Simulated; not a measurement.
FeSi2, DFT, PBEsol, all-electron LAPW, scalar-relativistic, run on 1 thread of Arm Neoverse V2 on a shared host.

The cell is COD entry 9016134, as deposited and not checked against the literature; nothing was relaxed. It differs from other determinations. The listed cell was then made from it by scaling, straining or moving an atom.

Command: `dft run input.yaml --threads 1 --pin off --max-ram 6144MiB --backend cpu --events-out ev --progress --plain --runs-dir out`

```yaml
crystal:
  lattice:
    - [2.684, 0.0, 0.0]
    - [0.0, 2.684, 0.0]
    - [0.0, 0.0, 5.07672]
  atoms:
    - { symbol: Fe, position: [0.0, 0.0, 0.0], spin: 3.0 }
    - { symbol: Si, position: [0.5, 0.5, 0.27] }
    - { symbol: Si, position: [0.5, 0.5, 0.73] }
magnetization:
  spin_polarized: true
kpoints:
  mp_grid: { grid: [14, 14, 7] }
  band_path:
    path:
      - [0.0, 0.0, 0.0]
      - [0.0, 0.5, 0.0]
      - [0.5, 0.5, 0.0]
      - [0.0, 0.0, 0.0]
      - [0.0, 0.0, 0.5]
      - [0.0, 0.5, 0.5]
      - [0.5, 0.5, 0.5]
      - [0.0, 0.0, 0.5]
      - [0.0, 0.5, 0.0]
    npoints: 5
scf:
  occupations: { method: fermi_dirac, width: 0.08 }
hamiltonian:
  xc: pbesol
  pseudopotentials: { kind: all_electron, lapw: { basis_error: 0.0005 } }
output:
  forces: true
  stress: true
  eigenvalues: true
```

(1) How large is the problem that the program sets up?

(2) About how long does it take, and how much memory does it use?

Results:

(1) 144 irreducible k-points, 475 plane waves at Γ, 26 bands.

(2) 2.2 min of wall time for 15 SCF iterations, with a peak of 0.93 GiB. Times on shared machines scatter by tens of per cent.
